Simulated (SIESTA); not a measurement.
Set up this calculation in SIESTA 5.4.2, as the native input.

```yaml
Task: single point
Functional: PBE
Potentials_or_basis: PseudoDojo 0.4 standard (PBE files)
Basis: DZP (energy shift 0.003 Ry; two zetas on semicore shells)
Grid_cutoff: 800 Ry
Energy_shift: 0.003 Ry
k_mesh: 8 × 8 × 8
Occupations: fermi-dirac, width 0.05 eV
Spin: collinear spin, ferromagnetic start
Starting_moments: "[0.0, 1.0, 1.0, 1.0] μB"
```

The system is Ni3Sn.

```
Sn Ni
1.0
     0.00000    2.99000    2.99000
     2.99000    0.00000    2.99000
     2.99000    2.99000    0.00000
Sn Ni
1 3
Cartesian
  0.0000 0.0000 0.0000
  4.4850 4.4850 4.4850
  1.4950 1.4950 1.4950
  2.9900 2.9900 2.9900
```

The input as run:

Ni3Sn.fdf

```
SystemName                      Ni3Sn
SystemLabel                     Ni3Sn
NumberOfSpecies                 2
NumberOfAtoms                   4
%block ChemicalSpeciesLabel
  1  50 Sn
  2  28 Ni
%endblock ChemicalSpeciesLabel

UseStructFile                   true

%block kgrid.MonkhorstPack
    8   0   0  0.0
    0   8   0  0.0
    0   0   8  0.0
%endblock kgrid.MonkhorstPack
XC.Functional                   GGA
XC.Authors                      PBE
PAO.BasisSize                   DZP
PAO.EnergyShift                 0.003 Ry
Mesh.Cutoff                     800 Ry
Spin                            polarized
%block DM.InitSpin
    1   0.000
    2   1.000
    3   1.000
    4   1.000
%endblock DM.InitSpin
OccupationFunction              FD
ElectronicTemperature           0.05 eV
MaxSCFIterations                200
SCF.MustConverge                false
SCF.Mixer.Method                Pulay
SCF.Mixer.Weight                0.1
SCF.Mixer.History               10
SCF.DM.Tolerance                5.0e-05
SCF.H.Tolerance                 1.0e-03 eV
WriteForces                     true
Charge.Mulliken                 end
Charge.Hirshfeld                end
Charge.Voronoi                  end
SaveRho                         true
SaveElectrostaticPotential      true
%block PAO.Basis
  Sn 4
  n=5 0 2
    6.432 0.000
  n=5 1 2
    8.686 0.000
  n=4 2 2
    3.759 0.000
  n=5 2 1
    8.686
  Ni 5
  n=3 0 2
    2.432 0.000
  n=4 0 2
    7.095 0.000
  n=3 1 2
    2.716 0.000
  n=4 1 1
    7.095
  n=3 2 2
    4.466 0.000
%endblock PAO.Basis
```

Ni3Sn.STRUCT_IN

```
   0.0000000000     2.9900000000     2.9900000000
   2.9900000000     0.0000000000     2.9900000000
   2.9900000000     2.9900000000     0.0000000000
4
1  50    0.0000000000     0.0000000000     0.0000000000
2  28    0.7500000000     0.7500000000     0.7500000000
2  28    0.2500000000     0.2500000000     0.2500000000
2  28    0.5000000000     0.5000000000     0.5000000000
```

Potentials or basis: PseudoDojo 0.4 standard (PBE files), DZP (energy shift 0.003 Ry; two zetas on semicore shells).

Launch:

```console
$ siesta Ni3Sn.fdf > Ni3Sn.out 2>&1
```

Results of the run:

```json
{
  "Pressure": "-2.9 GPa",
  "Band gap on the k mesh": "none (metal or under the smearing width)",
  "Net moment": "0.00 μB per cell",
  "Hirshfeld charges": "Sn +0.03; Ni -0.02, +0.00 e",
  "Voronoi charges": "Sn +0.10; Ni -0.05, -0.01 e"
}
```

Caveat: Mulliken charges of long-ranged orbitals can have an unphysical sign; short orbitals over semicore shells can move pressures by several GPa; the basis of atomic orbitals isn't converged, which shifts pressures, moduli and gaps.

Run time: 5.5 min on 1 thread of Arm Neoverse V2 (shared host), peak memory 0.42 GiB.
